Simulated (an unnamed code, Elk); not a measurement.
**CdS: computed DOS**

```
Cd S
1.0
     4.13480    0.00000    0.00000
    -2.06740    3.58084    0.00000
     0.00000    0.00000    6.74900
Cd S
2 2
Direct
  0.33333 0.66667 0.00000
  0.66667 0.33333 0.50000
  0.33333 0.66667 0.38500
  0.66667 0.33333 0.88500
```

The cell is COD entry 9008862, as deposited and not checked against the literature; nothing was relaxed. It differs from other determinations.

Level of theory: Elk 11.2.3 with local patches, DFT, PBE, all-electron APW+lo, Dirac cores, scalar-relativistic bands.

Sampling and basis: a Γ-centred 7×7×4 k mesh, Fermi–Dirac smearing of 0.0272 eV, R·Kmax = 8 on the mean sphere radius, lmax = 10, no spin polarisation; local orbitals for empty d or f shells were added to the species files; the unnamed code's LAPW agrees with Elk's plain run of this crystal within 0.15 eV in the gap (where the two part, Elk's levels and gaps are left out).

Which of the resolved shells contributes most in the top eV of the valence band?

S p, with 48 % of all states there; Cd d follows with 8 %.

Where is the centre of the filled Cd d states between -14 eV and the top of the filled states?

-7.12 eV from the valence-band top.

Tabulate the density of states.

States per eV and cell, averaged over 0.6 eV, from -12.5 to 7.0 eV, with energies (bin centres) from the valence-band top; empty bins are left out. The partial columns, the largest 5 alone, are parts inside the muffin-tin spheres by angular momentum, or the part between the spheres (interstitial), summed over atoms of an element.
```json
{"E (eV)": "-12.3", "total": "1.87", "Cd d": "0.09", "interstitial": "0.58", "S p": "0.00", "S s": "1.14", "Cd s": "0.05"}
{"E (eV)": "-11.7", "total": "5.04", "Cd d": "0.33", "interstitial": "1.47", "S p": "0.00", "S s": "3.11", "Cd s": "0.06"}
{"E (eV)": "-7.7", "total": "12.81", "Cd d": "11.32", "interstitial": "1.10", "S p": "0.33", "S s": "0.01", "Cd s": "0.02"}
{"E (eV)": "-7.1", "total": "19.21", "Cd d": "17.39", "interstitial": "1.39", "S p": "0.21", "S s": "0.13", "Cd s": "0.04"}
{"E (eV)": "-6.5", "total": "2.56", "Cd d": "2.22", "interstitial": "0.18", "S p": "0.01", "S s": "0.13", "Cd s": "0.01"}
{"E (eV)": "-4.2", "total": "1.35", "Cd d": "0.05", "interstitial": "0.64", "S p": "0.39", "S s": "0.01", "Cd s": "0.24"}
{"E (eV)": "-3.6", "total": "3.24", "Cd d": "0.17", "interstitial": "1.50", "S p": "0.93", "S s": "0.05", "Cd s": "0.53"}
{"E (eV)": "-3.1", "total": "1.34", "Cd d": "0.11", "interstitial": "0.60", "S p": "0.39", "S s": "0.04", "Cd s": "0.16"}
{"E (eV)": "-2.5", "total": "1.91", "Cd d": "0.12", "interstitial": "0.90", "S p": "0.67", "S s": "0.03", "Cd s": "0.09"}
{"E (eV)": "-1.9", "total": "3.50", "Cd d": "0.21", "interstitial": "1.59", "S p": "1.39", "S s": "0.03", "Cd s": "0.07"}
{"E (eV)": "-1.3", "total": "4.63", "Cd d": "0.33", "interstitial": "1.93", "S p": "2.05", "S s": "0.02", "Cd s": "0.04"}
{"E (eV)": "-0.8", "total": "3.92", "Cd d": "0.32", "interstitial": "1.52", "S p": "1.87", "S s": "0.01", "Cd s": "0.01"}
{"E (eV)": "-0.2", "total": "0.87", "Cd d": "0.09", "interstitial": "0.31", "S p": "0.44", "S s": "0.00", "Cd s": "0.00"}
{"E (eV)": "1.6", "total": "0.01", "Cd d": "0.00", "interstitial": "0.01", "S p": "0.00", "S s": "0.00", "Cd s": "0.00"}
{"E (eV)": "2.1", "total": "0.10", "Cd d": "0.00", "interstitial": "0.05", "S p": "0.02", "S s": "0.02", "Cd s": "0.02"}
{"E (eV)": "2.7", "total": "0.33", "Cd d": "0.00", "interstitial": "0.16", "S p": "0.05", "S s": "0.04", "Cd s": "0.06"}
{"E (eV)": "3.3", "total": "1.26", "Cd d": "0.01", "interstitial": "0.64", "S p": "0.18", "S s": "0.12", "Cd s": "0.24"}
{"E (eV)": "3.9", "total": "2.85", "Cd d": "0.04", "interstitial": "1.49", "S p": "0.37", "S s": "0.19", "Cd s": "0.54"}
{"E (eV)": "4.4", "total": "2.10", "Cd d": "0.04", "interstitial": "1.08", "S p": "0.30", "S s": "0.08", "Cd s": "0.42"}
{"E (eV)": "5.0", "total": "1.09", "Cd d": "0.03", "interstitial": "0.66", "S p": "0.15", "S s": "0.01", "Cd s": "0.10"}
{"E (eV)": "5.6", "total": "4.06", "Cd d": "0.12", "interstitial": "2.51", "S p": "0.51", "S s": "0.04", "Cd s": "0.28"}
{"E (eV)": "6.2", "total": "1.87", "Cd d": "0.05", "interstitial": "1.14", "S p": "0.25", "S s": "0.02", "Cd s": "0.10"}
{"E (eV)": "6.8", "total": "3.28", "Cd d": "0.08", "interstitial": "2.12", "S p": "0.30", "S s": "0.03", "Cd s": "0.05"}
```

Wall-clock with 4 atoms in the input: unnamed code, 99 s on one thread (processor not recorded). Time covers all that its run computed. Some hosts were shared, and the unnamed code was a development build.
